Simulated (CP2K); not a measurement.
TaN:

```
Ta N
1.0
     5.51034    0.00000    0.00000
    -2.53023    4.31421    0.00000
    -0.66359    0.46453    2.79611
Ta N
3 3
Direct
  0.33419 0.66670 0.49934
  0.66628 0.33385 0.50213
  0.99708 0.99648 0.99916
  0.39061 0.99966 0.99680
  0.60955 0.60773 0.99838
  0.00229 0.39559 0.00419
```

Base run:

| Quantity | Value |
| --- | --- |
| Program | CP2K 2026.2 |
| Functional | optB88-vdW |
| Potentials or basis | POTENTIAL_UZH Ta GTH-PBE-q13, N GTH-PBE-q5; DZVP-MOLOPT-PBE-GTH basis |
| Density cutoff | 9184 eV |
| k mesh | 6 × 6 × 9 |
| Occupations | fermi-dirac, width 0.05 eV |
| Spin | no spin polarisation |

Its results: band gap on the k mesh none (metal or under the smearing width); pressure 33.1 GPa; largest force 3.909 eV/Å.

The run is repeated on the same cell with these changes: functional from optB88-vdW to PBE. What comes out?

Band gap on the k mesh none (metal or under the smearing width); pressure 31.8 GPa; largest force 3.834 eV/Å.

Caveats: the pressure on the cell as given is tens of GPa; the basis of atomic orbitals isn't converged, which shifts pressures, moduli and gaps; the potentials were made for another functional, which shifts forces and pressure (some runs); forces of over 1 eV/Å show positions far from the minimum, so gaps and moduli don't describe the material at rest (some runs).

Wall times with 6 atoms in the input: PBE single point, 2.7 min; optB88-vdW single point, 2.8 min. They ran on one thread of Arm Neoverse V2. Launch command: `OMP_NUM_THREADS=1 cp2k.psmp -i tan_scf.inp -o tan_scf.out`. Each time covers all that its run computed. The hosts were shared with other jobs, which can slow a run.
